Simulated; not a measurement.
Set up this calculation, as the native input.

```
Task                : single point
Functional          : revPBE
Dispersion          : D3(BJ)
Potentials or basis : all-electron LAPW, point nuclei
Cutoff              : 122 eV (chosen from the basis error)
Basis error allowed : 0.0005 eV/atom
k mesh              : 7 × 7 × 7
Occupations         : methfessel-paxton, width 0.05 eV
Spin                : spin-orbit coupling, no magnetisation
```

The system is Ac.

```xyz
1
Lattice="0.0000 2.6904 2.6904 2.6904 0.0000 2.6904 2.6904 2.6904 0.0000" Properties=species:S:1:pos:R:3 pbc="T T T"
Ac    0.0000    0.0000    0.0000
```

The cell isn't the ideal one: volume scaled by 1.04.

These files were run (other wordings do the same):

input.yaml

```yaml
crystal:
  lattice: { a: 5.38088959, b: 5.38088959, c: 5.38088959, alpha: 90.0, beta: 90.0, gamma: 90.0 }
  space_group: 225
  setting: { hermann_mauguin: Fm-3m }
  reduce_to_primitive: true
  atoms:
    - { symbol: Ac, position: [0.0, 0.0, 0.0] }
kpoints:
  mp_grid: { grid: [7, 7, 7] }
scf:
  occupations: { method: methfessel_paxton, width: 0.05 }
hamiltonian:
  xc: revpbe
  dispersion: d3bj
  pseudopotentials:
    kind: all_electron
    lapw: { basis_error: 0.0005 }
    nuclear_model: point
magnetization:
  noncollinear: true
  spin_orbit: true
output:
  forces: true
  stress: true
  eigenvalues: true
```

Potentials or basis: all-electron LAPW, point nuclei.

Launch:

```sh
$ dft run input.yaml --threads 2 --pin off --max-ram 5120MiB --backend cpu --events-out ev --progress --plain --runs-dir out
```

Results of the run:

- Pressure: -6.6 GPa
- Band gap on the k mesh: none (metal or under the smearing width)

Caveat: pairwise dispersion overbinds metals, which lowers pressure and volume.

Wall time 21 s on 2 threads of Arm Neoverse N1, on a shared host, peak memory 0.39 GiB.
